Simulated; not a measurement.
Two runs on Sr

Structure from Materials Project entry mp-95 (possibly hypothetical), not relaxed further. The listed cell was then made from it by scaling, straining or moving an atom.

First run: DFT, r2SCAN, all-electron LAPW, scalar-relativistic.

Command: `dft run input.yaml --threads 1 --pin off --max-ram 2048MiB --backend cpu --events-out ev --progress --plain --runs-dir out` The run took 4.1 s on 1 thread of Arm Neoverse V1, with other jobs on the host, peak memory 0.25 GiB.

```yaml
crystal:
  lattice:
    - [-2.3820260652, 2.3820260652, 2.3820260652]
    - [2.3820260652, -2.3820260652, 2.3820260652]
    - [2.3820260652, 2.3820260652, -2.3820260652]
  atoms:
    - { symbol: Sr, position: [0.0, 0.0, 0.0] }
kpoints:
  mp_grid: { grid: [10, 10, 10] }
scf:
  occupations: { method: fermi_dirac, width: 0.05 }
hamiltonian:
  xc: r2scan
  pseudopotentials: { kind: all_electron, lapw: { basis_error: 0.0005 } }
output:
  forces: true
  stress: true
  eigenvalues: true
```

Result: converged; pressure 0.34 GPa; no gap on the k mesh; 8 SCF iterations.

The input is then changed:

```diff
@@ -7,5 +7,5 @@
     - { symbol: Sr, position: [0.0, 0.0, 0.0] }
 kpoints:
-  mp_grid: { grid: [10, 10, 10] }
+  mp_grid: { grid: [10, 10, 10], shift: [0.5, 0.5, 0.5] }
 scf:
   occupations: { method: fermi_dirac, width: 0.05 }
```

Q: What does the second run give?

A: It converged; pressure 0.36 GPa; no gap on the k mesh; 8 SCF iterations.
